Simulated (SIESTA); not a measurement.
Something may be wrong with this SIESTA 5.4.2 calculation of Cd3Pt4.

The input Cd3Pt4.fdf:

```
SystemName                      Cd3Pt4
SystemLabel                     Cd3Pt4
NumberOfSpecies                 2
NumberOfAtoms                   7
%block ChemicalSpeciesLabel
  1  78 Pt
  2  48 Cd
%endblock ChemicalSpeciesLabel

LatticeConstant                 1.0 Ang
%block LatticeVectors
     2.9854558338     0.0000000000     0.0000000000
     0.0000000000     2.9854558338     0.0000000000
     0.0000000000     0.0000000000    26.5381583100
%endblock LatticeVectors
AtomicCoordinatesFormat         Ang
%block AtomicCoordinatesAndAtomicSpecies
     1.4927279169     1.4927279169     7.5000000000  1
     0.0000000000     0.0000000000     9.4230263850  2
     1.4927279169     1.4927279169    11.3460527700  1
     0.0000000000     0.0000000000    13.2690791550  2
     1.4927279169     1.4927279169    15.1921055400  1
     0.0000000000     0.0000000000    17.1151319250  2
     1.4927279169     1.4927279169    19.0381583100  1
%endblock AtomicCoordinatesAndAtomicSpecies

%block kgrid.MonkhorstPack
    9   0   0  0.0
    0   9   0  0.0
    0   0   1  0.0
%endblock kgrid.MonkhorstPack
XC.Functional                   GGA
XC.Authors                      B3LYP
PAO.BasisSize                   DZP
PAO.EnergyShift                 0.003 Ry
Mesh.Cutoff                     800 Ry
OccupationFunction              FD
ElectronicTemperature           0.05 eV
Slab.DipoleCorrection           vacuum
MaxSCFIterations                60
SCF.MustConverge                false
SCF.Mixer.Method                Pulay
SCF.Mixer.Weight                0.25
SCF.Mixer.History               8
SCF.DM.Tolerance                5.0e-05
SCF.H.Tolerance                 1.0e-03 eV
WriteForces                     true
Charge.Mulliken                 end
%block PAO.Basis
  Pt 5
  n=5 0 2
    2.732 0.000
  n=6 0 2
    7.326 0.000
  n=5 1 2
    3.260 0.000
  n=6 1 1
    7.326
  n=5 2 2
    5.692 0.000
  Cd 5
  n=4 0 2
    2.625 0.000
  n=5 0 2
    7.565 0.000
  n=4 1 2
    2.973 0.000
  n=5 1 1
    7.565
  n=4 2 2
    4.575 0.000
%endblock PAO.Basis
```

Potentials or basis: PseudoDojo 0.4 standard (PBE files), DZP (energy shift 0.003 Ry; two zetas on semicore shells).

Command:

```bash
$ siesta Cd3Pt4.fdf > Cd3Pt4.out 2>&1
```

Cd3Pt4.out:

```text
Version         : 5.4.2

                           ***********************
                           *  WELCOME TO SIESTA  *
                           ***********************

 NOTE: Siesta V5 introduces some new defaults for basis-set generation
 NOTE: which might lead to slightly different numerical results.
 NOTE: Please see the manual for full details and compatibility measures.

[... 125 lines left out ...]
read_vps: Pseudo-core for xc-correction

xc_check: Exchange-correlation functional:
xc_check: GGA B3LYP
xc_check: WARNING: Pseudopotential generated with GGA PBE functional
GGAXC: Unknown author B3LYP
Stopping Program from Node:    0
GGAXC: Unknown author B3LYP
Stopping Program from Node:    0

Program received signal SIGABRT: Process abort signal.

Backtrace for this error:
```

**Question.** How did it end, and where is the flaw?

**Answer.** The input was rejected before any iteration. The input holds a flaw that was put in on purpose: unknown functional (XC.Mix = left out; XC.Functional = GGA; XC.Authors = B3LYP).

Cost: the PBE single point behind this (7 atoms in its input) lasted 0.05 s of wall time on one thread of Arm Neoverse V2. The host was shared with other jobs, which can slow a run.
